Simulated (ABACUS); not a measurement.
# InAs (P6_3mc) in ABACUS: equation of state, part 2 of 2

ABACUS 3.10.1. The steps go on from the part before.

## (5) Equation of state, PBEsol, 28.53 Å³/atom

The input, INPUT:

```
INPUT_PARAMETERS
suffix              InAs
calculation         scf
basis_type          pw
pseudo_dir          ./
symmetry            1
dft_functional      pbesol
ecutwfc             84
pseudo_rcut         7
nspin               1
nbands              34
ks_solver           dav
smearing_method     fd
smearing_sigma      0.00367493
scf_thr             1e-08
scf_nmax            100
mixing_type         broyden
mixing_beta         0.7
cal_force           1
cal_stress          1
kpar                4
```

The input, STRU:

```
ATOMIC_SPECIES
In 114.8180 In.upf
As 74.9216 As.upf

LATTICE_CONSTANT
1.8897261246

LATTICE_VECTORS
4.3113997005 0.0000000000 0.0000000000
-2.1556998503 3.7337816665 0.0000000000
0.0000000000 0.0000000000 7.0887855800

ATOMIC_POSITIONS
Direct

In
0.0
2
0.3333333333 0.6666666667 0.0005881400 1 1 1
0.6666666667 0.3333333333 0.5005881400 1 1 1

As
0.0
2
0.3333333333 0.6666666667 0.3749118600 1 1 1
0.6666666667 0.3333333333 0.8749118600 1 1 1
```

The input, KPT:

```
K_POINTS
0
Gamma
7 7 4 0 0 0
```

Potentials or basis: PseudoDojo NC SR 0.4.1 PBEsol standard, plane waves.

The run is started by

```console
> OMP_NUM_THREADS=1 mpirun -np 4 abacus > log
```

running log:

```text
ABACUS v3.10.1

               Atomic-orbital Based Ab-initio Computation at UStc

 ------------------------------------------------------------------------------------

 READING GENERAL INFORMATION
                           global_out_dir = OUT.InAs/
                           global_in_card = INPUT
                               pseudo_dir = ./
                              orbital_dir =
                                    DSIZE = 4
                                    GSIZE = 1

 READING UNITCELL INFORMATION
                                    ntype = 2
                  lattice constant (Bohr) = 1.88973
              lattice constant (Angstrom) = 1

 READING ATOM TYPE 1
                               atom label = In
                      L=0, number of zeta = 1
                      L=1, number of zeta = 1
                      L=2, number of zeta = 1
             number of atom for this type = 2

 READING ATOM TYPE 2
                               atom label = As
                      L=0, number of zeta = 1
                      L=1, number of zeta = 1
                      L=2, number of zeta = 1
             number of atom for this type = 2

                        TOTAL ATOM NUMBER = 4
[... 336 lines left out ...]
 E_KohnSham     -688.9772646813      -9374.0165921196
 E_KS(sigma->0) -688.9772208926      -9374.0159963443
 E_Harris       -688.9766075661      -9374.0076516084
 E_band         -46.9933594700       -639.3774569541
 E_one_elec     -361.2407997044      -4914.9332260565
 E_Hartree      212.1266317995       2886.1308900206
 E_xc           -173.3577928767      -2358.6537758275
 E_Ewald        -366.5052163223      -4986.5592887057
 E_entropy(-TS) -0.0000875773        -0.0011915505
 E_descf        0.0000000000         0.0000000000
 E_exx          0.0000000000         0.0000000000
 E_Fermi        0.5593596555         7.6104785465
----------------------------------------------------------

 charge density convergence is achieved
 final etot is -9374.0165921 eV
 EFERMI = 7.6104785465 eV

 STATE ENERGY(eV) AND OCCUPATIONS    NSPIN == 1
 1/6 kpoint (Cartesian) = 0.0000 0.0000 0.0000 (9969 pws)
       1       -27.4803      0.0102041
       2       -27.4803      0.0102041
       3       -27.4777      0.0102041
       4       -27.4777      0.0102041
       5       -27.4777      0.0102041
       6       -27.4777      0.0102041
[... 206 lines left out ...]
      33        12.2736    3.84510e-42
      34        13.7460    6.24529e-55

------------------------------------------------------------------------------------------
 TOTAL-FORCE (eV/Angstrom)
------------------------------------------------------------------------------------------
                       In1         0.0000000000         0.0000000000         0.0013363461
                       In2         0.0000000000         0.0000000000         0.0013363461
                       As1         0.0000000000         0.0000000000        -0.0013363461
                       As2         0.0000000000         0.0000000000        -0.0013363461
------------------------------------------------------------------------------------------

----------------------------------------------------------------
 TOTAL-STRESS (KBAR)
----------------------------------------------------------------
        -5.1414788807        -0.0000000001         0.0000000000
        -0.0000000001        -5.1414788807         0.0000000000
         0.0000000000         0.0000000000        -6.1272470811
----------------------------------------------------------------
 TOTAL-PRESSURE: -5.470068 KBAR

 --------------------------------------------
 !FINAL_ETOT_IS -9374.0165921195748524 eV
 --------------------------------------------
```

Results:

* Free energy: -9374.0166 eV
* Pressure: -0.5 GPa
* Band gap on the k mesh: none (metal or under the smearing width)

## (6) Equation of state, PBEsol, 29.10 Å³/atom (volume scaled by 1.02)

INPUT is that of step 5.

Changes to STRU since step 5:

```diff
@@ -8,5 +8,5 @@
 LATTICE_VECTORS
-4.3113997005 0.0000000000 0.0000000000
--2.1556998503 3.7337816665 0.0000000000
-0.0000000000 0.0000000000 7.0887855800
+4.3399528485 0.0000000000 0.0000000000
+-2.1699764243 3.7585094180 0.0000000000
+0.0000000000 0.0000000000 7.1357325480
```

KPT is that of step 5.

Potentials or basis: PseudoDojo NC SR 0.4.1 PBEsol standard, plane waves.

The run is started by

```console
> OMP_NUM_THREADS=1 mpirun -np 4 abacus > log
```

Results (log left out):

| Property | Result |
| --- | --- |
| Free energy | -9374.0016 eV |
| Pressure | -1.5 GPa |
| Largest force | 0.003 eV/Å |
| Band gap on the k mesh | none (metal or under the smearing width) |

## (7) Equation of state, PBEsol, 29.67 Å³/atom (volume scaled by 1.04)

INPUT is that of step 6.

Changes to STRU since step 6:

```diff
@@ -8,5 +8,5 @@
 LATTICE_VECTORS
-4.3399528485 0.0000000000 0.0000000000
--2.1699764243 3.7585094180 0.0000000000
-0.0000000000 0.0000000000 7.1357325480
+4.3681351502 0.0000000000 0.0000000000
+-2.1840675751 3.7829160072 0.0000000000
+0.0000000000 0.0000000000 7.1820697720
```

KPT is that of step 6.

The run is started by

```console
> OMP_NUM_THREADS=1 mpirun -np 4 abacus > log
```

The run converged. Its results:

| Property | Result |
| --- | --- |
| Free energy | -9373.9732 eV |
| Pressure | -2.4 GPa |
| Largest force | 0.004 eV/Å |
| Band gap on the k mesh | none (metal or under the smearing width) |

## (8) Equation of state, PBEsol, 30.24 Å³/atom (volume scaled by 1.06)

INPUT is that of step 7.

Changes to STRU since step 7:

```diff
@@ -8,5 +8,5 @@
 LATTICE_VECTORS
-4.3681351502 0.0000000000 0.0000000000
--2.1840675751 3.7829160072 0.0000000000
-0.0000000000 0.0000000000 7.1820697720
+4.3959584172 0.0000000000 0.0000000000
+-2.1979792087 3.8070116633 0.0000000000
+0.0000000000 0.0000000000 7.2278166728
```

KPT is that of step 7.

The run is started by

```console
> OMP_NUM_THREADS=1 mpirun -np 4 abacus > log
```

It converged, with:

* Free energy: -9373.9329 eV
* Pressure: -3.2 GPa
* Largest force: 0.008 eV/Å
* Band gap on the k mesh: none (metal or under the smearing width)

## (9) Equation of state, PBEsol

Potentials or basis: PseudoDojo NC SR 0.4.1 PBEsol standard, plane waves.

No new run: the results of the series are fitted here.

Results:

* Equilibrium volume: 28.24 Å³/atom
* Bulk modulus at fixed shape and positions: 55 GPa
* Pressure derivative of the bulk modulus: 4.7

Energy against volume, from the lowest point:
```
volume (Å³/atom)  energy (meV/atom)
          26.817              13.28
          27.387               4.28
          27.958               0.02
          28.529               0.00
          29.099               3.74
          29.670              10.84
          30.240              20.93
```

Caveat: the cell was scaled at fixed shape and fractional positions, which overstates the stiffness of a crystal with free parameters, most of all of layers and chains.
